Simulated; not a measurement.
## Bi₂Te₂S: computed DOS

```
CELL_PARAMETERS angstrom
2.15853 1.24623 10.00419
-2.15853 1.24623 10.00419
0.00000 -2.49245 10.00419
ATOMIC_POSITIONS crystal
Bi 0.60800 0.60800 0.60800
Bi 0.39200 0.39200 0.39200
Te 0.21200 0.21200 0.21200
Te 0.78800 0.78800 0.78800
S 0.00000 0.00000 0.00000
```

The cell is COD entry 1011150, as deposited and not checked against the literature; nothing was relaxed. It is an old determination, and later ones may differ.

No spin–orbit coupling, which matters for the heavy atoms here.

All numbers below come from DFT, PBE, all-electron LAPW, scalar-relativistic.

Settings: a Γ-centred 7×7×7 k mesh, Fermi–Dirac smearing of 0.03 eV, basis error target 1 meV/atom, no spin polarisation.

(1) Which of the resolved shells contributes most in the top eV of the valence band?

(2) Tabulate the density of states.

## Answers

(1) Te 5p, with 56 % of all states there; S 3p follows with 22 %.

(2) States per eV and cell, averaged over 0.6 eV, from -12.5 to 6.5 eV, with energies (bin centres) from the valence-band top; empty bins are left out. The partial columns, the largest 4 alone, are projections on Löwdin-orthogonalised atomic shells (those that the program's projection atoms carry: the occupied ones and, for some elements, an empty d or f shell; other empty shells have no column), summed over atoms of an element. Weights on diffuse s and p shells depend on that basis and aren't pure angular character.
| E (eV) | total | Te 5p | Bi 6p | S 3p | Te 5s |
| --- | --- | --- | --- | --- | --- |
| -12.3 | 2.23 | 0.04 | 0.21 | 0.02 | 0.29 |
| -11.7 | 1.55 | 0.06 | 0.11 | 0.02 | 0.65 |
| -11.1 | 4.46 | 0.16 | 0.24 | 0.07 | 1.70 |
| -10.5 | 0.55 | 0.02 | 0.03 | 0.01 | 0.32 |
| -9.9 | 3.69 | 0.12 | 0.14 | 0.07 | 1.85 |
| -9.3 | 1.76 | 0.06 | 0.06 | 0.04 | 0.78 |
| -8.7 | 0.61 | 0.01 | 0.02 | 0.01 | 0.25 |
| -8.1 | 0.04 | 0.00 | 0.00 | 0.00 | 0.02 |
| -5.1 | 0.45 | 0.12 | 0.19 | 0.13 | 0.01 |
| -4.5 | 2.13 | 0.52 | 0.89 | 0.66 | 0.03 |
| -3.9 | 3.27 | 1.05 | 1.15 | 0.98 | 0.04 |
| -3.3 | 5.20 | 1.92 | 1.59 | 1.51 | 0.06 |
| -2.7 | 4.28 | 1.73 | 1.09 | 1.25 | 0.06 |
| -2.1 | 4.09 | 2.22 | 1.01 | 0.64 | 0.05 |
| -1.5 | 4.12 | 2.35 | 0.72 | 0.84 | 0.04 |
| -0.9 | 6.09 | 3.45 | 0.75 | 1.44 | 0.08 |
| -0.3 | 0.36 | 0.19 | 0.07 | 0.06 | 0.01 |
| 0.3 | 0.01 | 0.00 | 0.00 | 0.00 | 0.00 |
| 0.9 | 1.80 | 0.58 | 0.97 | 0.04 | 0.04 |
| 1.5 | 4.59 | 1.36 | 2.71 | 0.15 | 0.08 |
| 2.1 | 3.75 | 1.09 | 2.11 | 0.26 | 0.06 |
| 2.7 | 4.82 | 1.15 | 2.59 | 0.69 | 0.06 |
| 3.3 | 3.92 | 1.02 | 1.91 | 0.65 | 0.03 |
| 3.9 | 1.90 | 0.33 | 0.53 | 0.23 | 0.01 |
| 4.5 | 1.47 | 0.04 | 0.05 | 0.02 | 0.00 |
| 5.1 | 2.01 | 0.05 | 0.05 | 0.01 | 0.00 |
| 5.7 | 2.23 | 0.03 | 0.04 | 0.01 | 0.00 |
| 6.3 | 2.44 | 0.02 | 0.03 | 0.00 | 0.00 |

Time and hardware: the run behind this (5 atoms in its input) needed 55 s of wall time on 2 threads (processor not recorded). The program was a development build.
